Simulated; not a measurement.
A 3-atom cell of GeI₂ started from a crystallographic database, relaxed with r2SCAN+rVV10, was run in a PAW code under altered settings. All numbers are computed, without spin polarisation but where a row says otherwise.

```
Ge I
1.0
     4.22443    0.00000    0.00000
    -2.11221    3.65846    0.00000
     0.00000    0.00000    6.88331
Ge I
1 2
Direct
  0.00000 0.00000 0.00000
  0.33333 0.66667 0.25372
  0.66667 0.33333 0.74628
```

The base run's other keys:
```yaml
kpoints:
  mp_grid: { grid: [6, 6, 2] }
hamiltonian:
  xc: hse06
scf:
  occupations: { method: fixed }
  n_extra_bands: 4
```

It takes 17 iterations with 2093 plane waves at 420 eV and 14 k points, and leaves a mean stress of +0.72 GPa. The gap over this mesh is 2.610 eV. It ran on 4 threads of Arm Neoverse V1 (shared host).

Outcomes, with energy and stress as changes against the base:
```tsv
setting	outcome	ΔF (meV/atom)	Δ mean stress (GPa)	gap on the mesh (eV)	iterations	wall time
PBE hybrid, exx coeff -0.2, omega 0.3 1/Å	refused	–	–	–	–	0.02 s
PBE hybrid, exx coeff 0.5, unscreened	converged	–	-0.6	4.632	20	30 s
PBE hybrid, exx coeff 0.35, unscreened	converged	–	-0.2	3.791	20	29 s
PBE hybrid, exx coeff 0.3, unscreened	converged	–	-0.1	3.518	19	28 s
basis.ecutwfc: 500	converged	-1.3	0.0	2.610	16	38 s
scf.n_extra_bands: 24	converged	0.0	0.0	2.610	16	32 s
```
A dash marks a value that wasn't obtained or can't be compared. Stress is positive in compression. The base took 27 s. The base's mesh is coarse for a hybrid, so its own values aren't converged.

- PBE hybrid, exx coeff -0.2, omega 0.3 1/Å. It is rejected at once. Error: invalid value for `hamiltonian.xc.exx.coeff`: must be finite and in (0, 1]; got -0.2
- PBE hybrid, exx coeff 0.5, unscreened. That is 50 % exact exchange, at all ranges, against HSE06's 25 % screened at 0.208 1/Å. The mean stress moves by -0.6 GPa and the gap on the mesh by +2.022 eV (to 4.632). Totals of different functionals aren't comparable.
- PBE hybrid, exx coeff 0.35, unscreened. That is 35 % exact exchange, at all ranges, against HSE06's 25 % screened at 0.208 1/Å. The mean stress moves by -0.2 GPa and the gap on the mesh by +1.181 eV (to 3.791). Totals of different functionals aren't comparable.
- PBE hybrid, exx coeff 0.3, unscreened. That is 30 % exact exchange, at all ranges, against HSE06's 25 % screened at 0.208 1/Å. The mean stress moves by -0.1 GPa and the gap on the mesh by +0.907 eV (to 3.518). Totals of different functionals aren't comparable.
- basis.ecutwfc: 500. 2731 plane waves in place of 2093. The free energy moves by -1.3 meV an atom, the mean stress by 0.0 GPa and the gap on the mesh by 0.000 eV (to 2.610). The base cutoff was converged to that degree.

Within 1 meV an atom, 0.1 GPa and 0.005 eV of the base stay: scf.n_extra_bands: 24.

No spin-orbit coupling is included; it can move band edges with weight on the heavy atoms by tenths of an eV.

The stress of a hybrid is loosely converged in these runs.

The meshes of the hybrids are coarse, so their gaps aren't converged to the digits shown.
